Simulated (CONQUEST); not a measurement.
Crystal: ZrGeSb.

```
CELL_PARAMETERS angstrom
3.82163 0.00000 0.00000
0.00000 3.82163 0.00000
0.00000 0.00000 8.71515
ATOMIC_POSITIONS crystal
Sb 0.50000 0.00000 0.61167
Sb 0.00000 0.50000 0.38833
Zr 0.50000 0.00000 0.24941
Zr 0.00000 0.50000 0.75059
Ge 0.00000 0.00000 0.00000
Ge 0.50000 0.50000 0.00000
```

The cell comes from a database or a generator and needn't be the stable form of this composition.

- Program: CONQUEST 1.3
- Task: single point
- Functional: PBE
- Potentials or basis: PseudoDojo NC PBE, DZP, grid cutoff 120 Ha
- k mesh: 7 × 7 × 3
- Occupations: fermi-dirac, width 0.05 eV
- Spin: no spin polarisation

On this cell: pressure 2.8 GPa; largest force 0.058 eV/Å; band gap on the k mesh none (metal or under the smearing width).

The same run follows on a disturbed copy (atoms moved at random, drawn with an rms of 0.05 Å):

```
Sb Zr Ge
1.0
     3.82163    0.00000    0.00000
     0.00000    3.82163    0.00000
     0.00000    0.00000    8.71515
Sb Zr Ge
2 2 2
Direct
  0.50523 0.99416 0.61668
  0.99410 0.49821 0.38822
  0.50135 0.99959 0.24838
  0.01160 0.49429 0.75466
  0.99275 0.99451 0.00366
  0.49828 0.48855 0.99916
```

Q: What changes?

A: The energy (extrapolated to zero smearing) moves by +4.9 meV/atom; pressure 3.0 GPa; largest force 0.490 eV/Å; band gap on the k mesh none (metal or under the smearing width).

Forces on the atoms (eV/Å):
```
Sb   0.128  0.026 -0.206
Sb   0.239  0.011  0.142
Zr  -0.185 -0.138  0.362
Zr  -0.364  0.010 -0.328
Ge   0.158 -0.077 -0.102
Ge   0.032  0.139  0.132
```

Stress tensor (GPa, compression positive):
```
 3.57 -0.01  0.04
-0.01  3.49 -0.07
 0.04 -0.07  1.97
```

The forces don't sum to zero, so they hold noise of the program's grid.

Caveats: the basis of atomic orbitals isn't converged, which shifts pressures, moduli and gaps.

Of two timed runs behind this (PBE single point), the shorter took 79 s of wall time and the longer 1.7 min, on one thread of AMD EPYC 9R45 (Zen 5). Launch command: `Conquest`. The hosts were shared, so the times are rough.
